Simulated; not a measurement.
**What a change of settings does to a run on LiPt**

The cell is the one relaxed in the Materials Project (mp-11807), not relaxed further here; entries there can be hypothetical. The listed cell was then made from it by scaling, straining or moving an atom.

First run: DFT, PBE, all-electron LAPW, scalar-relativistic.

Command: `dft run input.yaml --threads 1 --pin off --max-ram 2048MiB --backend cpu --events-out ev --progress --plain --runs-dir out` The run took 33 s on 1 thread of Intel(R) Xeon(R) 6975P-C (Granite Rapids), on a shared host, peak memory 0.55 GiB.

```yaml
crystal:
  lattice:
    - [2.7231976028, 0.0, 0.0]
    - [-1.3615988014, 2.3583583036, 0.0]
    - [0.0, 0.0, 4.1354174385]
  atoms:
    - { symbol: Li, position: [0.0, 0.0, 0.5] }
    - { symbol: Pt, position: [0.6666666667, 0.3333333333, 0.0] }
kpoints:
  mp_grid: { grid: [14, 14, 8] }
scf:
  occupations: { method: fermi_dirac, width: 0.03 }
hamiltonian:
  xc: pbe
  pseudopotentials: { kind: all_electron, lapw: { basis_error: 0.0005 } }
output:
  forces: true
  stress: true
  eigenvalues: true
```

Result: converged; pressure 6.12 GPa; 9 SCF iterations.

Spin polarisation is left out, and whether a magnetic state lies lower isn't shown here.

No spin–orbit coupling, which matters for the heavy atoms here.

A second run of a changed input logged this at its end:

```
       -0.000000   22750.956920       0.000000
       -0.000000       0.000000    8252.790749
  P = ⅓ Tr σ = 17918.2349 GPa (179182.349 kbar)
--- Band table (eV; the first three rows and the last of 120) ---
  k-point 0: bands = ["-571.1946", "-396.6280", "-396.6280", "-395.6665", "-184.6600", "-184.6600", "-183.6166", "-183.5810", "-183.5810", "-4.4791", "45.7348", "47.0453", "50.9404", "50.9404", "52.5362", "52.5362", "52.5988", "54.4851", "58.2718", "83.1378", "83.1378", "104.4030", "104.4030", "104.4283", "128.8633", "137.3534", "139.1278", "139.1278", "146.2445", "163.7554", "166.0737", "166.0737"]
  k-point 1: bands = ["-571.1946", "-396.6280", "-396.6280", "-395.6665", "-184.6600", "-184.6600", "-183.6166", "-183.5810", "-183.5810", "-4.4297", "44.7583", "47.0544", "50.9390", "50.9390", "52.5396", "52.5396", "52.5988", "52.9557", "61.5251", "83.1606", "83.1606", "104.1390", "104.4432", "104.4432", "129.0803", "135.2642", "138.5839", "138.5839", "147.0003", "155.6512", "163.1447", "163.1447"]
  k-point 2: bands = ["-571.1946", "-396.6280", "-396.6280", "-395.6665", "-184.6600", "-184.6600", "-183.6165", "-183.5810", "-183.5810", "-4.3091", "42.6731", "47.0622", "50.9357", "50.9357", "51.8743", "52.5477", "52.5477", "52.5988", "66.7353", "83.2159", "83.2159", "103.1558", "104.5412", "104.5412", "129.7220", "131.6114", "137.3777", "137.3777", "144.1777", "151.1490", "159.7526", "159.7526"]
  k-point 119: bands = ["-571.1902", "-396.6599", "-396.6540", "-395.6629", "-184.5444", "-184.4945", "-183.6441", "-183.6322", "-183.4628", "18.8053", "35.2173", "40.2584", "49.6996", "50.8463", "51.4191", "51.4557", "51.9821", "52.2244", "52.3909", "61.7729", "64.3438", "91.9612", "107.0322", "123.3102", "128.8678", "134.4448", "135.0721", "141.6681", "143.5158", "149.6374", "165.1036", "172.9209"]
```

**Question.** What was wrong with the input?

**Answer.** A lattice far too small, by this change (others could give a like log):
```diff
@@ -1,7 +1,7 @@
 crystal:
   lattice:
-    - [2.7231976028, 0.0, 0.0]
-    - [-1.3615988014, 2.3583583036, 0.0]
-    - [0.0, 0.0, 4.1354174385]
+    - [1.44105354, 0.0, 0.0]
+    - [-0.72052677, 1.24798897, 0.0]
+    - [0.0, 0.0, 2.18836779]
   atoms:
     - { symbol: Li, position: [0.0, 0.0, 0.5] }
@@ -11,4 +11,5 @@
 scf:
   occupations: { method: fermi_dirac, width: 0.03 }
+  max_iter: 50
 hamiltonian:
   xc: pbe
```
